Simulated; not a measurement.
CaPb3: single point with PBE

Crystal: CaPb3.

```
Pb Ca
1.0
     4.89100    0.00000    0.00000
     0.00000    4.89100    0.00000
     0.00000    0.00000    4.89100
Pb Ca
3 1
Direct
  0.50062 0.51053 0.99464
  0.49586 0.99979 0.49938
  0.99999 0.51026 0.48807
  0.00379 0.99740 0.99841
```

The cell isn't the ideal one: atoms moved at random, drawn with an rms of 0.05 Å.

```json
{
  "Program": "unnamed code",
  "Task": "single point",
  "Functional": "PBE",
  "Potentials or basis": "built-in PAW",
  "Cutoff": "420 eV (not typed: the program's choice for these potentials)",
  "k mesh": "6 × 6 × 6",
  "Occupations": "fermi-dirac, width 0.05 eV",
  "Spin": "no spin polarisation"
}
```

```
Pressure               : 1.8 GPa
Largest force          : 0.247 eV/Å
Band gap on the k mesh : none (metal or under the smearing width)
```

Forces in eV/Å, atoms in the order of the input:
```
Pb   0.031 -0.139 -0.012
Pb   0.074  0.058 -0.010
Pb  -0.016 -0.138  0.095
Ca  -0.088  0.219 -0.074
```

Stress tensor (GPa, compression positive):
```
 1.85  0.00  0.00
 0.00  1.84 -0.05
 0.00 -0.05  1.85
```

Levels at points of the mesh, in eV from the Fermi level:
```csv
k point,band 23,band 24,band 25,band 26,band 27,band 28,band 29,band 30
"(0.00, 0.00, 0.00)",-2.53,-2.53,-2.52,1.89,2.18,2.21,2.24,2.56
"(0.00, 0.00, -0.50)",-1.75,-1.74,-0.68,-0.48,0.16,0.18,1.09,2.80
"(0.00, -0.50, 0.00)",-1.75,-1.75,-0.68,-0.48,0.17,0.18,1.10,2.79
"(0.00, -0.50, -0.50)",-3.84,-0.94,-0.37,-0.35,0.39,0.39,0.61,2.72
"(-0.50, 0.00, 0.00)",-1.75,-1.74,-0.69,-0.48,0.16,0.19,1.09,2.80
"(-0.50, 0.00, -0.50)",-3.84,-0.94,-0.35,-0.35,0.39,0.39,0.60,2.72
"(-0.50, -0.50, 0.00)",-3.83,-0.94,-0.37,-0.35,0.39,0.40,0.61,2.72
"(-0.50, -0.50, -0.50)",-4.24,-3.15,-3.14,-3.14,1.39,3.44,3.44,3.66
```

Wall time 20 s on 2 threads of Arm Neoverse V1, on a shared host, peak memory 0.55 GiB.

The run has no spin-orbit coupling, so splittings on Pb are missing.
